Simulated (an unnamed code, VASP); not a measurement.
# Two plane-wave programs on BP

The input INCAR:

```
SYSTEM = BP
  PREC = Accurate
  ENCUT = 520
  EDIFF = 1E-6
  ISMEAR = -1
  SIGMA = 0.05
  LREAL = .False.
  LASPH = .True.
  NELM = 80
  ALGO = Normal
  ISIF = 2
  LWAVE = .False.
  LCHARG = .False.
  GGA = PE
  NBANDS = 16
```

Contents of KPOINTS:

```
Automatic mesh
0
Gamma
  7 7 4
  0 0 0
```

POSCAR

```
BP
1.0
    3.1883156361      0.0000000000      0.0000000000
   -1.5941578181      2.7611623362      0.0000000000
    0.0000000000      0.0000000000      5.2900735300
P B
2 2
Direct
    0.3333333333      0.6666666667      0.3745926600
    0.6666666667      0.3333333333      0.8745926600
    0.3333333333      0.6666666667      0.0004073400
    0.6666666667      0.3333333333      0.5004073400
```

The input input.yaml:

```yaml
crystal:
  lattice:
    - [3.1883156361, 0.0, 0.0]
    - [-1.5941578181, 2.7611623362, 0.0]
    - [0.0, 0.0, 5.29007353]
  atoms:
    - { symbol: P, position: [0.3333333333, 0.6666666667, 0.37459266] }
    - { symbol: P, position: [0.6666666667, 0.3333333333, 0.87459266] }
    - { symbol: B, position: [0.3333333333, 0.6666666667, 0.00040734] }
    - { symbol: B, position: [0.6666666667, 0.3333333333, 0.50040734] }
hamiltonian:
  xc: pbe
  pseudopotentials: { kind: paw }
kpoints:
  mp_grid: { grid: [7, 7, 4] }
scf:
  occupations: { method: fermi_dirac, width: 0.05 }
output:
  forces: true
  stress: true
  eigenvalues: true
  write_density: true
  write_potential: true
  elf: true
  volumetric_format: npy
```

Change from the starting cell: strain = 0.0.

Alike in both runs: task single point; functional PBE; k mesh 7 × 7 × 4; occupations fermi-dirac, width 0.05 eV; no spin polarisation.

|  | VASP | unnamed code |
| --- | --- | --- |
| version | VASP 6.6.1 | unnamed code |
| potentials or method | VASP PAW PBE potentials, release 64 (P, B) | unnamed-code PAW |
| plane-wave cutoff (eV) | 520 | 420 |
| valence electrons in the cell | 16 | 16 |

VASP gave:

| Quantity | Value |
| --- | --- |
| gap on the k mesh at the Fermi level (eV) | 1.26 |
| least direct gap on the mesh (eV) | 2.74 |
| pressure (GPa) | 1.5 |
| largest component of the traceless stress (GPa) | 0.28 |

Question: Which values does the unnamed code return?

Answer: gap on the k mesh at the Fermi level (eV): 1.26; least direct gap on the mesh (eV): 2.75; pressure (GPa): 1.7; largest component of the traceless stress (GPa): 0.27.

The functional is the same, so the differences come from potentials, cutoffs and numerics.

Caveats: an odd mesh through Γ misses points on the zone boundary, where band edges often lie (VASP); odd divisions of the mesh miss points on the zone boundary, where band edges often lie, so the gap on the mesh can be too wide (unnamed code).

Cost of the runs:

|  | VASP | unnamed code |
| --- | --- | --- |
| wall time | not given | 1.3 s |
| run on | 1 core | 2 threads |
| processor | Intel Xeon Platinum 8375C (Ice Lake) | Arm Neoverse V1 |
| launch command | `mpirun -np 1 vasp_std > vasp.out` | `dft run input.yaml --threads 2 --pin off --max-ram 5632MiB --backend cpu --events-out ev --progress --plain --runs-dir out` |

Each run was timed once on a shared host, so it is rough. A run may also have computed things that aren't shown. The unnamed code was a development build. These times show the scale of the cost.
